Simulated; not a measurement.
# Bi$_{2}$Te$_{3}$: a faulty run and its cure

The input below was meant for crystalline Bi$_{2}$Te$_{3}$, with PBEsol, plane waves and PAW.

```yaml
crystal:
  lattice:
    - [2.2085012539, 1.2750787934, 9.94667]
    - [-2.2085012539, 1.2750787934, 9.94667]
    - [0.0, -2.5501575869, 9.94667]
  atoms:
    - { symbol: Bi, position: [0.812, 0.812, 0.812] }
    - { symbol: Bi, position: [0.402, 0.402, 0.402] }
    - { symbol: Te, position: [0.611, 0.611, 0.611] }
    - { symbol: Te, position: [0.2, 0.2, 0.2] }
    - { symbol: Te, position: [0.0, 0.0, 0.0] }
basis:
  ecutwfc: 420
kpoints:
  mp_grid: { grid: [12, 12, 12] }
hamiltonian:
  xc: pbesol
scf:
  occupations: { method: gaussian, width: 0.1 }
  max_iter: 12
  convergence: { dr2_threshold: "1e-19 eV" }
output:
  forces: true
  stress: true
  eigenvalues: true
```

Command:

```bash
dft run input.yaml --threads 1 --pin off --max-ram 2560MiB --backend cpu --events-out ev --progress --plain --runs-dir out
```

The program printed (HF is the Harris–Foulkes energy, dr2 the density residual in eV):

```text
basis.fft_grid_basis auto: the FFT boxes are laid along the combinations [[1, 0, -1], [0, 1, -1], [0, 0, 1]] of the cell's own vectors, 4.417, 4.417 and 10.268 Å long. The dense box has 30×30×72 points. Along the cell's own vectors, as sized, it would have 72×72×72, 5.76 times as many. Of the 6 symmetry operations that the crystal satisfies within crystal.symmetry.tolerance (time reversal apart …
Pseudopotential: Bi, paw, valence charge 15, recommended cutoff 420 eV (normal)
Pseudopotential: Te, paw, valence charge 16, recommended cutoff 420 eV (normal)
Crystal: 5 atoms, lattice volume = 168.060 Å³
Basis set: ecut = 420 eV, 3279 PW (Γ), FFT grids on a1−a3, a2−a3, a3, exchange–correlation on 60×60×144 points (8 copies of the dense FFT grid, shifted against one another)
Bands: 47, of which v1, the nominal top of the filled ones, is band 39 counted from 1 (38 counted from 0)
Symmetry: 6 space group operations
Space group: R3m (ITA 160), of the structure as read, at distance tolerance 5.5e-5 Å
k-points: 189 of 1728 (time reversal used)
PAW frozen core: Bi, regenerated for the run's functional, and the local potential with it (the file was generated under x = pbe(κ = 0.804, μ = 0.2195), c = pbe(β = 0.0667))
PAW frozen core: Te, regenerated for the run's functional, and the local potential with it (the file was generated under x = pbe(κ = 0.804, μ = 0.2195), c = pbe(β = 0.0667))
Initial density: superposition of atomic densities, corrected by the library's trained network
SCF iter   1: HF=-45188.289538 eV  Δρ=2.79e-3  dr2=8.67e-2
SCF iter   2: HF=-45188.279276 eV  Δρ=1.66e-3  dr2=3.41e-2
SCF iter   3: HF=-45188.275404 eV  Δρ=5.34e-4  dr2=4.59e-3
SCF iter   4: HF=-45188.274858 eV  Δρ=2.32e-4  dr2=7.03e-4
   ...
SCF iter  10: HF=-45188.274774 eV  Δρ=4.99e-7  dr2=8.53e-10
SCF iter  11: HF=-45188.274774 eV  Δρ=1.95e-7  dr2=1.82e-10
SCF iter  12: HF=-45188.274774 eV  Δρ=7.14e-8  dr2=2.27e-11
Error: did not converge after 12 iterations: dr2 = 2.27e-11 (threshold 1.00e-19), under the density mixer `msr1`, which `scf.mixing.algorithm: auto` chose by the deck's other keys (type `scf.mixing.algorithm: msr1` to keep it); raise `scf.max_iter`, which need not help a stalled SCF …
```

**Question.** Which fault does the input hold?
A. An atom left out of the cell, with fixed occupations
B. Two atoms' positions swapped
C. Starting moments without spin polarisation
D. Lattice vectors in bohr read as angstrom
E. An SCF threshold too tight for the iterations allowed

**Answer.** E. The residual can't fall so far within the iterations allowed. The cure is the default threshold.

The change to the input:

```diff
 scf:
-  max_iter: 12
-  convergence: { dr2_threshold: "1e-19 eV" }
```

With the mended input the run converges and gives a pressure of -0.82 GPa, a largest force of 1.170 eV/Å.

The mended run took 2.1 min on 1 thread of Intel(R) Xeon(R) Platinum 8488C (Sapphire Rapids), on a shared host, peak memory 1.2 GiB.

This form isn't the usual stable structure of the compound.